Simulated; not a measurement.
What settings do to one calculation: Mg started on a Ga site in spinel ZnGa2O4, 14 atoms, charge 0

unnamed code (PAW, plane waves), atoms fixed. The base input:

```yaml
crystal:
  lattice:
    - [0.000000, 4.170008, 4.170008]
    - [4.170008, 0.000000, 4.170008]
    - [4.170008, 4.170008, 0.000000]
  atoms:
    - { symbol: Zn, position: [0.110250, 0.138892, 0.128452] }
    - { symbol: Zn, position: [0.890732, 0.908592, 0.852091] }
    - { symbol: Mg, position: [0.502574, 0.514627, 0.492107], spin: 0.143 }
    - { symbol: Ga, position: [0.510353, 0.496389, 0.007366] }
    - { symbol: Ga, position: [0.524389, 0.989190, 0.480631] }
    - { symbol: Ga, position: [0.015478, 0.497868, 0.478246] }
    - { symbol: O, position: [0.261419, 0.290727, 0.246697] }
    - { symbol: O, position: [0.273634, 0.265916, 0.707176], spin: 0.143 }
    - { symbol: O, position: [0.258195, 0.723264, 0.256932], spin: 0.143 }
    - { symbol: O, position: [0.731751, 0.279660, 0.228211], spin: 0.143 }
    - { symbol: O, position: [0.747250, 0.737144, 0.280463], spin: 0.143 }
    - { symbol: O, position: [0.724782, 0.749727, 0.746450] }
    - { symbol: O, position: [0.731810, 0.297506, 0.723782], spin: 0.143 }
    - { symbol: O, position: [0.257109, 0.752461, 0.757510], spin: 0.143 }
kpoints:
  mp_grid: { grid: [2, 2, 2], shift: [0.5, 0.5, 0.5] }
hamiltonian:
  xc: pbesol
magnetization:
  spin_polarized: true
scf:
  occupations: { method: fermi_dirac, width: 0.01 }
output:
  forces: true
  eigenvalues: true
  stress: true
  populations: true
```

Command:

```sh
dft run in.yaml --threads 8 --pin off --max-ram 13300MiB --runs-dir r --events-out ev --progress --plain
```

It converged in 23 iterations and 1.7 s of wall time on 8 threads of an EPYC 9R45 processor, on a host shared with other runs; peak host memory 0.8 GiB; largest force component 2.11 eV/Å, pressure 4.03 GPa. The cutoff was the default, 420 eV. The base isn't a converged reference: it has few k points, and its atoms are unrelaxed. Each run below changes the keys shown and caps the iterations.

```
run                                                    changed     ending  iterations  free energy less the base (meV per atom)  rms change of forces (eV/Å)  change of pressure (GPa)  wall time (s, shared host)
  1  dispersion rvv10, max_iter 80, k points the Γ point alone    refused           –                                         –                            –                         –                           –
  2                ecutwfc 180 eV, max_iter 60, total_charge 2  converged          41                                other zero                        1.337                     24.94                     1.3 CPU
  3                       initial_magnetization 8, max_iter 90  converged          21                                       0.0                        0.000                      0.00                     1.8 CPU
  4                               n_extra_bands 4, max_iter 50  converged          22                                       0.0                        0.000                      0.00                     1.4 CPU
  5                               ecutrho_ratio 2, max_iter 60  converged          23                                      -8.7                        0.014                      1.14                     1.5 CPU
  6            dispersion d3bjatm, ecutwfc 300 eV, max_iter 90  converged          20                                other zero                        0.162                     -2.71                     1.1 CPU
  7                                 accuracy high, max_iter 50  converged          23                                       0.0                        0.000                      0.00                     1.5 CPU
  8                                               max_iter 100  converged          23                                       0.0                        0.000                      0.00                     1.9 CPU
```

«Other zero»: another functional, charge or dispersion term moves the zero of energy, so the difference says nothing of accuracy.

**Question.** Which changes leave the result alone, and which of the same physical model moves the forces most?

**Answer.** The forces move by under 0.002 eV/Å in runs 3, 4, 7, 8. Run 5 (ecutrho_ratio 2, max_iter 60) moves them most among the runs with the same functional, charge and dispersion term, by 0.014 eV/Å.

**Question.** Why did some runs give no result?

**Answer.** - run 1: inconsistent input (hamiltonian.dispersion, hamiltonian.xc): `dispersion: rvv10` has no transferable b for PBE exchange — Sabatini et al. (2013) fitted b=6.3 to rPW86, and the PBE refits of Peng & Perdew (2017) are task-dependent (b=6.6 S22 / b=10.0 layered). …
